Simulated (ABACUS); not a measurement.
Si:

```xyz
2
Lattice="0.0000 2.7219 2.7219 2.7219 0.0000 2.7219 2.7219 2.7219 0.0000" Properties=species:S:1:pos:R:3 pbc="T T T"
Si    2.7219    2.7219    2.7219
Si    4.0828    4.0828    4.0828
```

```yaml
Program: ABACUS 3.10.1
Task: single point
Functional: PBE
Potentials_or_basis: PseudoDojo NC SR 0.4.1 PBE standard
Cutoff: 1361 eV
Density_cutoff: 5442 eV
Basis: DZP LCAO (the cutoffs set its grid)
k_mesh: 8 × 8 × 8
Occupations: fermi-dirac, width 0.05 eV
Spin: no spin polarisation
```

On this cell: pressure 2.2 GPa; largest force zero by symmetry; band gap on the k mesh 0.67 eV, indirect (least direct gap 2.57 eV).

The same run follows on a disturbed copy (atoms moved at random, drawn with an rms of 0.05 Å):

```
Si
1.0
     0.00000    2.72185    2.72185
     2.72185    0.00000    2.72185
     2.72185    2.72185    0.00000
Si
2
Direct
  0.50931 0.48936 0.50317
  0.74387 0.75191 0.74386
```

Q: What changes?

A: The energy moves by +16.6 meV/atom; pressure 2.4 GPa; largest force 0.962 eV/Å; band gap on the k mesh 0.30 eV, indirect (least direct gap 2.04 eV).

Forces on the atoms (eV/Å):
```
Si   0.106 -0.952 -0.089
Si  -0.106  0.952  0.089
```

Stress tensor (GPa, compression positive):
```
 2.47  0.28  2.89
 0.28  2.15 -0.33
 2.89 -0.33  2.47
```

Caveats: the atomic orbitals were generated for these runs and aren't a published set; the basis of atomic orbitals isn't converged, which shifts pressures, moduli and gaps.

A k mesh can miss the band edges.

Timing: of two timed runs behind this (PBE single point; inputs of 2 atoms), the shorter took 2.2 s of wall time and the longer 5 s, on 4 MPI ranks of AMD EPYC 7B13 (Zen 3). Launch command: `OMP_NUM_THREADS=1 mpirun -np 4 abacus > log`. The hosts were shared with other jobs, which can slow a run.
